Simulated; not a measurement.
Here is a calculation.

File input.yaml:

```yaml
crystal:
  lattice:
    - [5.1487, 0.0, 0.0]
    - [0.0, 5.2023, 0.0]
    - [-0.8477618041, 0.0, 5.2551587544]
  atoms:
    - { symbol: Zr, position: [0.2762, 0.4603, 0.709] }
    - { symbol: Zr, position: [0.7238, 0.9603, 0.791] }
    - { symbol: Zr, position: [0.7238, 0.5397, 0.291] }
    - { symbol: Zr, position: [0.2762, 0.0397, 0.209] }
    - { symbol: O, position: [0.0694, 0.1685, 0.8463] }
    - { symbol: O, position: [0.9306, 0.6685, 0.6537] }
    - { symbol: O, position: [0.9306, 0.8315, 0.1537] }
    - { symbol: O, position: [0.0694, 0.3315, 0.3463] }
    - { symbol: O, position: [0.449, 0.7441, 0.9792] }
    - { symbol: O, position: [0.551, 0.2441, 0.5208] }
    - { symbol: O, position: [0.551, 0.2559, 0.0208] }
    - { symbol: O, position: [0.449, 0.7559, 0.4792] }
hamiltonian:
  xc: pbesol
  pseudopotentials: { kind: paw }
  hubbard: { sites: [{ species: Zr, l: d, u_eff: 1.0 }] }
kpoints:
  mp_grid: { grid: [5, 5, 5] }
scf:
  occupations: { method: fermi_dirac, width: 0.05 }
output:
  forces: true
  stress: true
relax:
  f_tol: 0.01
  max_steps: 40
  cell: { stress_tol: 0.05 }
```

Potentials or basis: built-in PAW.

The run is started by

```console
$ dft run input.yaml --threads 2 --pin off --max-ram 5120MiB --backend cpu --events-out ev --progress --plain --runs-dir out
```

(1) Predict the band gap on the k mesh.

(2) Predict the space group after relaxing (to 0.05 Å).

(3) Predict the relaxed cell.

Results:

(1) 3.77 eV.

(2) P2_1/c (No. 14).

(3) a = 5.142 Å, b = 5.216 Å, c = 5.304 Å, α = 90.00°, β = 99.57°, γ = 90.00°.

Caveat: odd divisions of the mesh miss points on the zone boundary, where band edges often lie, so the gap on the mesh can be too wide; the plane-wave basis is chosen anew once the cell has moved, so the energies of steps on either side of that aren't comparable.

The PBEsol+U cell relaxation behind this (12 atoms in its input) needed 81 s of wall time on 2 threads of Arm Neoverse V2, with a peak memory of 0.79 GiB. The host was shared with other jobs. The program was a development build.
